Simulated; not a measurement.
K₂Te (started from an entry of an open crystallographic database) (r2SCAN geometry), in the program:

```cif
data_structure
_symmetry_space_group_name_H-M 'Fm-3m'
_symmetry_Int_Tables_number 225
_cell_length_a 8.1817
_cell_length_b 8.1817
_cell_length_c 8.1817
_cell_angle_alpha 90.000
_cell_angle_beta 90.000
_cell_angle_gamma 90.000
_cell_volume 547.69
loop_
_atom_site_label
_atom_site_type_symbol
_atom_site_symmetry_multiplicity
_atom_site_Wyckoff_symbol
_atom_site_fract_x
_atom_site_fract_y
_atom_site_fract_z
_atom_site_occupancy
K1 K 8 c 0.25000 0.75000 0.75000 1
Te1 Te 4 a 0.00000 0.00000 0.00000 1
```

G0W0@r2SCAN with 750 empty bands, a screening cutoff of 180 eV and a 4×4×4 mesh (PAW, contour deformation) gives 3.863 eV over the mesh points, from an r2SCAN gap of 2.591 eV; it sums over 767 bands with 749 plane waves in the screening and a wave cutoff of 500 eV. G0W0 here is at a finite number of bands, screening cutoff and k mesh, not at the basis limit. No spin polarisation and no zero-point or thermal motion.

Problem. Estimate the gap with starting point PBE0.

Solution. 4.310 eV (+0.447 eV), from a Kohn-Sham gap of 3.598 eV.

Problem. Estimate the gap with mesh 6×6×6, empty bands 222, screening cutoff 80 eV.

Solution. 3.731 eV (-0.132 eV), from a Kohn-Sham gap of 2.591 eV.

Spin-orbit coupling is left out, which matters wherever the heavy atoms make up the band edges.

Cost: 3 timed runs behind this (inputs of 3 atoms) needed 17 to 49 s of wall time each, on one NVIDIA H100 GPU, with 2 threads of AMD EPYC 7R13 (Zen 3). The hosts were shared, so the times are rough. The program was a development build.
